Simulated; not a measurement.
## A run on NiO₂ that went wrong

Someone meant to compute NiO₂ with r2SCAN, plane waves and PAW and wrote this input.

```yaml
crystal:
  lattice:
    - [4.60658721, -2.6589402034, 0.0]
    - [4.60658721, 2.6589402034, 0.0]
    - [-3.0373958052, 0.0, 8.5515999373]
  atoms:
    - { symbol: Ni, position: [0.0, 0.0, 0.0] }
    - { symbol: O, position: [0.738, 0.738, 0.231] }
    - { symbol: O, position: [0.262, 0.262, 0.769] }
basis:
  ecutwfc: 500
kpoints:
  mp_grid: { grid: [4, 4, 4] }
hamiltonian:
  xc: r2scan
scf:
  occupations: { method: gaussian, width: 0.1 }
  max_iter: 94
output:
  forces: true
  stress: true
  eigenvalues: true
```

Command:

```bash
dft run input.yaml --threads 1 --pin off --max-ram 2560MiB --backend cpu --events-out ev --progress --plain --runs-dir out
```

The program printed (HF is the Harris–Foulkes energy, dr2 the density residual in eV):

```text
Crystal: 3 atoms, lattice volume = 209.491 Å³
Basis set: ecut = 500 eV, 5363 PW (Γ), exchange–correlation on 160×160×288 points (64 copies of the dense FFT grid, shifted against one another)
Bands: 19, of which v1, the nominal top of the filled ones, is band 15 counted from 1 (14 counted from 0)
Symmetry: 4 space group operations
Space group: C2/m (ITA 12), of the structure as read, at distance tolerance 5.9e-5 Å
k-points: 24 of 64
PAW frozen core: Ni, regenerated for the run's functional (the file was generated under x = pbe(κ = 0.804, μ = 0.2195), c = pbe(β = 0.0667))
PAW frozen core: O, regenerated for the run's functional (the file was generated under x = pbe(κ = 0.804, μ = 0.2195), c = pbe(β = 0.0667))
Initial density: superposition of atomic densities, corrected by the library's trained network
SCF iter   1: HF=-6964.441493 eV  Δρ=8.08e-2  dr2=1.63e1  dr2_τ=2.87e-1
SCF iter   2: HF=-6964.892202 eV  Δρ=1.94e-1  dr2=8.90e1  dr2_τ=1.38e1  recentre
SCF iter   3: HF=-6964.295661 eV  Δρ=7.18e-2  dr2=1.29e1  dr2_τ=1.67e-1
SCF iter   4: HF=-6964.013697 eV  Δρ=2.95e-2  dr2=2.22e0  dr2_τ=4.14e-2
   ...
SCF iter  17: HF=-6964.014904 eV  Δρ=2.77e-5  dr2=1.81e-6  dr2_τ=4.27e-8
SCF iter  18: HF=-6964.014904 eV  Δρ=8.58e-6  dr2=1.18e-7  dr2_τ=4.54e-9
SCF iter  19: F=-6964.014904 eV  HF=-6964.014904 eV  Δρ=3.80e-6  dr2=2.21e-8  dr2_τ=6.05e-10
SCF 1 converged in 19 iterations: F = -6964.014904 eV  dr2 = 2.21e-8
SCF converged after 19 iterations
Free energy (F): -6964.014904 eV
E sigma→0 (E₀):  -6963.938732 eV
Entropy (-TS):   -0.152343 eV (-50.781 meV/atom)
Fermi energy:    -5.158653 eV
--- Forces (eV/Å), atoms counted from 1 ---
  atom   1  Ni     0.00000000     0.00000000     0.00000000
  atom   2  O     -0.02826810    -0.00000000    -0.91550604
  atom   3  O      0.02826810     0.00000000     0.91550604
--- Stress (GPa, compression-positive) ---
       -2.762412      -0.000000      -0.086095
       -0.000000      -2.992123      -0.000000
       -0.086094      -0.000000      -2.803756
  P = ⅓ Tr σ = -2.8528 GPa (-28.528 kbar)
```

Problem. Which fault does the input hold?
A. A cutoff far under the potentials' need
B. No empty bands beside a smearing
C. An atom listed twice
D. No spin polarisation on a magnet
E. Lattice vectors in bohr read as angstrom

Solution. E. Every length is 1.89 times too long, so the atoms are nearly free. The cure is the vectors in angstrom.

Mended input, as a difference (which also takes the mesh and smearing and iteration limit of the reference run):

```diff
 crystal:
   lattice:
-    - [4.60658721, -2.6589402034, 0.0]
-    - [4.60658721, 2.6589402034, 0.0]
-    - [-3.0373958052, 0.0, 8.5515999373]
+    - [2.4377, -1.40705, 0.0]
+    - [2.4377, 1.40705, 0.0]
+    - [-1.60732, 0.0, 4.52531]
 kpoints:
-  mp_grid: { grid: [4, 4, 4] }
+  mp_grid: { grid: [12, 12, 6] }
 scf:
-  occupations: { method: gaussian, width: 0.1 }
-  max_iter: 94
+  occupations: { method: gaussian, width: 0.02 }
```

Result of the mended run: a pressure of -18.41 GPa, a largest force of 2.226 eV/Å, a gap on the mesh of 1.15 eV. The faulty run's energy lay 5.22 eV per atom higher.

The mended run took 43 s on 1 thread of Intel(R) Xeon(R) Processor @ 2.50GHz (Skylake/Cascade Lake), with other jobs on the host, peak memory 0.53 GiB.